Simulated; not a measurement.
**Structures of SrCd2As2: which is lowest?**

Plane-wave DFT with scalar-relativistic PAW potentials, cutoff 420 eV, Γ-centred meshes chosen by cell and gap, Gaussian smearing with energies taken to zero width. Every cell was relaxed (cell and atoms) in a run of its own, within the symmetry of its start. Functional: PBE.

Relaxed structures (starts from databases or built by putting these elements on another compound's sites):
A. P6_3/mmc, 10 atoms in the computed cell, a = 4.471 Å, c = 17.689 Å; sites (symmetry × multiplicity) Sr -3m. × 2, Cd 3m. × 4, As 3m. × 4; start: built
B. P-3m1, 5 atoms in the computed cell, a = 4.516 Å, c = 7.487 Å; sites (symmetry × multiplicity) Sr -3m. × 1, Cd 3m. × 2, As 3m. × 2; start: database
C. I4/mmm, 5 atoms in the computed cell, a = 4.313 Å, c = 13.776 Å; sites (symmetry × multiplicity) Sr 4/mmm × 2, Cd -4m2 × 4, As 4mm × 4; start: built

**Question.** Rank them by energy. Could pressure change the order?

**Answer.**
| structure | group | E − E(lowest) (meV/atom) | V (Å³/atom) | gap on mesh (eV) |
| --- | --- | --- | --- | --- |
| B | P-3m1 | 0.0 | 26.44 | 0.13 |
| C | I4/mmm | 124 | 25.62 | 0.00 |
| A | P6_3/mmc | 170 | 30.63 | 0.00 |

B is lowest, 124 meV/atom under C. C is denser by 0.82 Å³/atom, so pressure favours it: ΔE/ΔV, with ΔE in eV and 1 eV/Å³ = 160.2 GPa, gives about 24 GPa for equal enthalpy if both cells were rigid; at such pressures compression changes ΔV much, so this is a scale only. Other structures may lie lower than all of these, and vibrations aren't counted.

An odd mesh misses points on the zone edge, so a gap read on it can be too wide.

Cost: 3 timed runs behind this (PBE cell relaxation; inputs of 5 to 10 atoms) took 54 s to 3.3 min of wall time each, on 1 to 2 threads of Arm Neoverse N1 or Intel Xeon 6975P-C (Granite Rapids). Launch command of the longest: `dft run input.yaml --threads 1 --pin off --max-ram 2560MiB --backend cpu --events-out ev --progress --plain --runs-dir out`. The hosts were shared with other jobs. The program was a development build.
